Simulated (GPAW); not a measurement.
TiC:

```
Ti C
1.0
     0.00000    2.16572    2.16572
     2.16572    0.00000    2.16572
     2.16572    2.16572    0.00000
Ti C
1 1
Direct
  0.00000 0.00000 0.00000
  0.50000 0.50000 0.50000
```

The cell is a database's computed one.

- Program: GPAW 26.7.0
- Task: relaxation of cell and atoms
- Functional: PBEsol
- Dispersion: D4
- Potentials or basis: PAW data sets generated in the run's folder for this functional
- Cutoff: 800 eV
- Basis: pw
- k mesh: 11 × 11 × 11
- Occupations: fermi-dirac, width 0.05 eV
- Spin: no spin polarisation

At the start: pressure -8.5 GPa; volume 10.16 Å³/atom.

Question: How do energy, volume and symmetry change on relaxing?

Answer: Over 3 steps the energy falls by 7.9 meV/atom and the volume is 9.82 Å³/atom (-3.3 %); space group Fm-3m (No. 225, to 0.05 Å).

The path:
| step | energy change (eV) | largest force (eV/Å) | pressure (GPa) | volume (Å³) |
| --- | --- | --- | --- | --- |
| 1 | 0.0000 | 0.0000 | -8.53 | 20.32 |
| 2 | -0.0096 | 0.0000 | -5.69 | 20.08 |
| 3 | -0.0158 | 0.0000 | 0.21 | 19.64 |

Final structure:
```xyz
2
Lattice="0.0001 2.1413 2.1413 2.1413 0.0001 2.1413 2.1413 2.1413 0.0001" Properties=species:S:1:pos:R:3 pbc="T T T"
Ti    0.0000    0.0000    0.0000
C     2.1414    2.1414    2.1414
```

Caveat: the real-space grid changes only in steps as the cell moves; pairwise dispersion overbinds metals, which lowers pressure and volume.

Timing: the PBEsol+D4 cell relaxation behind this (2 atoms in its input) took 1.8 min of wall time on one thread of Arm Neoverse V1. The host was shared with other jobs, which can slow a run.
